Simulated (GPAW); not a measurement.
Crystal: AlRh.

```
Rh Al
1.0
     2.97732    0.00000    0.00000
     0.00000    2.97732    0.00000
     0.00000    0.00000    2.97732
Rh Al
1 1
Direct
  0.50000 0.50000 0.50000
  0.00000 0.00000 0.00000
```

The cell comes from a database or a generator and needn't be the stable form of this composition.

```yaml
Program: GPAW 26.7.0
Task: relaxation of cell and atoms
Functional: LDA
Potentials_or_basis: the program's PAW data sets (release 1.2.1) made for this functional
Cutoff: 600 eV
Basis: pw
k_mesh: 9 × 9 × 9
Occupations: fermi-dirac, width 0.05 eV
Spin: no spin polarisation
Hubbard_terms: Rh d U = 1 eV
```

At the start: pressure -5.6 GPa; volume 13.20 Å³/atom.

Q: Where does the relaxation end?

A: Over 3 steps the energy falls by 6.3 meV/atom and the volume is 12.84 Å³/atom (-2.7 %); space group Pm-3m (No. 221, to 0.05 Å).

Step by step:
```
step  energy change (eV)  largest force (eV/Å)  pressure (GPa)  volume (Å³)
   1              0.0000                0.0000           -5.63        26.39
   2             -0.0076                0.0000           -3.63        26.13
   3             -0.0126                0.0000            0.14        25.68
```

Final structure:
```
CELL_PARAMETERS angstrom
2.95014 0.00000 0.00000
0.00000 2.95014 0.00000
0.00000 0.00000 2.95014
ATOMIC_POSITIONS crystal
Rh 0.50000 0.50000 0.50000
Al 0.00000 0.00000 0.00000
```

Caveat: the real-space grid changes only in steps as the cell moves; U without spin polarisation on a metal has little footing; the U is typed as a test and isn't derived for this compound.

Cost: the LDA+U cell relaxation behind this (2 atoms in its input) took 27 s of wall time on one thread of Arm Neoverse V2. The host was shared with other jobs, which can slow a run.
